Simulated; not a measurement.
# Hf (Im-3m): equation of state

How stiff is Hf in PBEsol, and what volume does it want? The cell is scaled to several volumes.

Program: an electronic-structure code. These are calculated values, not measurements. Logs are shortened: lines on timing, memory, paths and dates and some standing lists are left out, and cuts for length are marked.

**1. Starting point**

Symmetry: Im-3m, No. 229, cubic system. The conventional cell has a = 3.610 Å, b = 3.610 Å, c = 3.610 Å, α = 90.00°, β = 90.00°, γ = 90.00°. Hf (site symmetry m-3m) has 8 Hf at 3.13 Å as nearest neighbours.

This isn't the form of Hf at room conditions, which is hcp.

**2. Equation of state, PBEsol**

Potentials or basis: all-electron LAPW, scalar-relativistic.

No new run: the results of the series are fitted here.

What came out:

- Equilibrium volume: 21.32 Å³/atom (rough: see the caveat)
- Bulk modulus: 109 GPa (rough)

Energy against volume, from the lowest point:
```
volume (Å³/atom)  energy (meV/atom)
          22.112               0.00
          22.582              13.83
          23.052              33.05
          23.523              57.18
          23.993              85.75
          24.464             118.32
          24.934             154.51
```

Caveat: the minimum lies near or beyond the end of the volumes run. The run has no spin-orbit coupling, so splittings on Hf are missing.

Timing: the PBEsol equation of state behind this took 42 s on one thread of Arm Neoverse V2. The host was shared, and the program was a development build.
